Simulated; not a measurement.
# Stress against strain in K₂Se

```xyz
3
Lattice="0.0000 3.8380 3.8380 3.8380 0.0000 3.8380 3.8380 3.8380 0.0000" Properties=species:S:1:pos:R:3 pbc="T T T"
K     1.9190    1.9190    1.9190
K     5.7570    5.7570    5.7570
Se    0.0000    0.0000    0.0000
```

Atom numbers follow the list: K1, K2, Se3.

The cell is COD entry 1011376, as deposited and not checked against the literature; nothing was relaxed.

Level of theory: DFT, LDA, all-electron LAPW, scalar-relativistic.

Sampling and basis: a Γ-centred 6×6×6 k mesh, Fermi–Dirac smearing of 0.03 eV, basis error target 1 meV/atom, no spin polarisation.

The strain is applied along the Cartesian axes of the cell as listed (the other components stay zero). Fractional coordinates are held (clamped ions).

σ is the change of stress from the unstrained cell, whose pressure is -1.48 GPa (positive in compression); in σ tension is positive, so slopes are stress–strain coefficients at that pressure.

Only quantities that a quadratic follows smoothly over the whole series are listed; rougher ones are left out.

```csv
εzz,σzz (GPa),σxx (GPa)
-0.0200,-0.56,-0.15
0.0000,0.00,0.00
0.0100,0.27,0.06
0.0200,0.54,0.12
```

Q: Fit the series and read off the stiffness at zero strain.

A: Least-squares fits y = p0 + p1 x + p2 x² to the rows give σzz (GPa): p1 = 27.5, p2 = -23; σxx (GPa): p1 = 6.72, p2 = -34. So C11 = 27 GPa and C12 = 7 GPa, which gives B = (C11 + 2 C12)/3 = 14 GPa.

Q: One run, at εzz = -0.0100, is withheld. Predict its row.

A: The fits give -0.28, -0.07; the run gave -0.28, -0.07.

Run times: 5 timed runs behind this (inputs of 3 atoms) needed 13 to 20 s of wall time each (median 13 s), on one thread of Arm Neoverse V1 or Arm Neoverse V2. Launch command: `dft run input.yaml --threads 1 --pin off --max-ram 4096MiB --backend cpu --events-out ev --progress --plain --runs-dir out`. The hosts were shared, so the times are rough. The program was a development build.
